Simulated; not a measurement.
**Elastic constants of TiPd at 8 GPa (stress–strain coefficients): input and output**

Method: DFT PBEsol, scalar-relativistic, plane waves, PAW.

Launched with:
```bash
dft run input.yaml --threads 1 --pin off --max-ram 3072MiB --backend cpu --events-out ev --progress --plain --runs-dir out
```

Input (bare energies are in eV):
```yaml
crystal:
  lattice:
    - [3.0903664162, 0.0, 0.0]
    - [0.0, 3.0903664162, 0.0]
    - [0.0, 0.0, 3.0903664162]
  atoms:
    - { symbol: Ti, position: [0.5, 0.5, 0.5] }
    - { symbol: Pd, position: [0.0, 0.0, 0.0] }
basis:
  ecutwfc: 420
kpoints:
  mp_grid: { grid: [14, 14, 14] }
hamiltonian:
  xc: pbesol
scf:
  occupations: { method: fermi_dirac, width: 0.15 }
output:
  forces: true
  stress: true
  eigenvalues: true
elastic:
  mode: relaxed_ion
  amplitude: 0.005
```

From the output:
```
--- Elastic constants: 2 strain directions × 4 members + reference (group order 48) ---
  dense FFT box of the reference and of every strained cell: 24×24×24
  strains applied: 11, 23; error gains: componentwise 1.00 (the most a stress slope's error grows in a printed constant), spectral 1.73 (1 for all six strains in a standard setting)
  C = ∂σ_k/∂η_j (tension-positive GPa; Voigt order 11 22 33 23 13 12):
       173.044    217.777    217.777     -0.000     -0.000     -0.000
       217.777    173.044    217.777     -0.000     -0.000     -0.000
       217.777    217.777    173.044     -0.000     -0.000     -0.000
        -0.000     -0.000     -0.000     62.876      0.000      0.000
         0.000      0.000     -0.000      0.000     62.876      0.000
        -0.000     -0.000      0.000      0.000      0.000     62.876
  reference stress σ⁰ (GPa):     -8.015     -8.015     -8.015     -0.000     -0.000     -0.000
  C* (energy form; C + prestress term) asymmetry max|C*_kj − C*_jk| = 2.842e-14 GPa — a small one proves nothing (zero by symmetry where the batch's group is 432, −43m or m−3m); a large one is finite-difference/SCF noise where every solve ...
  moduli (Voigt/Reuss/Hill, GPa): K = 202.87/202.87/202.87   G = 28.78/-119.89/-45.56   E = -147.72   ν = 0.621
  mechanically stable: NO (min eigenvalue of sym C = -44.73 GPa)
  strain η (Voigt 11):  stress-route row diagonal C_11 = 173.04 GPa, energy-path curvature d²(F+E_count+ΔE)/dδ²/Ω₀ = 172.98 GPa
    cells at ±δ against ±2δ: C11 173.01 and 172.90 GPa, apart by 0.05 % of the column's largest entry
         δ    σ_11 (GPa) F (eV) n_scf n_hpsi n_pw
    -1.000e-2      -9.7692       -9381.5707568       9  105683    588   relax 0 steps, max|allowed force component| 1.97e-31 eV/Å
    -5.000e-3      -8.8862       -9381.5793430       4   82504    591   relax 0 steps, max|allowed force component| 6.31e-30 eV/Å
     5.000e-3      -7.1561       -9381.5941149       4   84702    595   relax 0 steps, max|allowed force component| 3.35e-30 eV/Å
     1.000e-2      -6.3111       -9381.6003127       8   92870    600   relax 0 steps, max|allowed force component| 6.11e-30 eV/Å
  strain η (Voigt 23):  stress-route row diagonal C_44 = 62.88 GPa, energy-path curvature d²(F+E_count+ΔE)/dδ²/Ω₀ = 66.90 GPa
    cells at ±δ against ±2δ: C44 62.89 and 62.92 GPa, apart by 0.05 % of the column's largest entry
         δ    σ_23 (GPa) F (eV) n_scf n_hpsi n_pw
    -1.000e-2      -0.6292       -9381.5865119       7  160399    590   relax 0 steps, max|allowed force component| 1.18e-29 eV/Å
    -5.000e-3      -0.3144       -9381.5869747       4  129602    591   relax 0 steps, max|allowed force component| 6.51e-30 eV/Å
     5.000e-3       0.3144       -9381.5869747       4  127718    591   relax 0 steps, max|allowed force component| 1.58e-30 eV/Å
     1.000e-2       0.6292       -9381.5865119       6  130367    590   relax 0 steps, max|allowed force component| 1.58e-30 eV/Å
```

The run took 75 s on 1 thread of Arm Neoverse V2, with other jobs on the host, peak memory 0.52 GiB.

In a metal, frequencies and elastic constants depend on the k mesh and the smearing, soft modes and shear constants most. Other phases may be more stable at this pressure.

As the tensor has a negative eigenvalue, the Reuss and Hill moduli of a polycrystal, and E and ν formed from them, have no physical meaning here.